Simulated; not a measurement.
Input and command of a calculation (plane waves; scalar-relativistic PAW potentials unless the input names others):

```yaml
crystal:
  lattice:
    - [2.790463827, 0.0, 0.0]
    - [-1.3952319135, 2.4166125625, 0.0]
    - [0.0, 0.0, 4.7780003547]
  atoms:
    - { symbol: Pt, position: [0.6666666667, 0.3333333333, 0.75] }
    - { symbol: Pt, position: [0.3333333333, 0.6666666667, 0.25] }
basis:
  ecutwfc: 420
kpoints:
  mp_grid: { grid: [18, 18, 10] }
hamiltonian:
  xc: b3-lyp
scf:
  occupations: { method: fermi_dirac, width: 0.15 }
  max_iter: 50
output:
  forces: true
  eigenvalues: true
  stress: true
```

```bash
dft run input.yaml --threads 1 --pin off --max-ram 3072MiB --backend cpu --events-out ev --progress --plain --runs-dir out
```

Q: What is wrong with this input?

A: The program refuses it, because of an unknown functional (hamiltonian.xc: "pbe" → "b3-lyp"; the functional meant is spelt b3lyp). With the sound run's settings it is accepted.

Abridged log:
```
Error: YAML parse error: error: line 14 column 7: hamiltonian.xc: unknown variant `b3-lyp`, expected one of `lda`, `lda-pw`, `pw92`, `pbe`, `pbesol`, `rpbe`, `revpbe`, `blyp`, `pbe0`, `revpbe0`, `b3lyp`, `b3lyp5`, `hse06`, `wpbeh`, `hiss`, `lc_wpbe`, `cam_b3lyp`, `hf`, `r2scan`, `r2scanh`, `r2scan0`, `r2scan50`
  --> <input>:14:7
   |
12 |   mp_grid: { grid: [18, 18, 10] }
13 | hamiltonian:
14 |   xc: b3-lyp
   |       ^ hamiltonian.xc: unknown variant `b3-lyp`, expected one of `lda`, `lda-pw`, `pw92`, `pbe`, `pbesol`, `rpbe`, `revpbe`, `blyp`, `pbe0`, `revpbe0`, `b3lyp`, `b3lyp5`, `hse06`, `wpbeh`, `hiss`, `lc_wpbe`, `cam_b3lyp`, `hf`, `r2scan`, `r2scanh`, `r2scan0`, `r2scan50`
15 | scf:
16 |   occupations: { method: fermi_dirac, width: 0.15 }
   |
```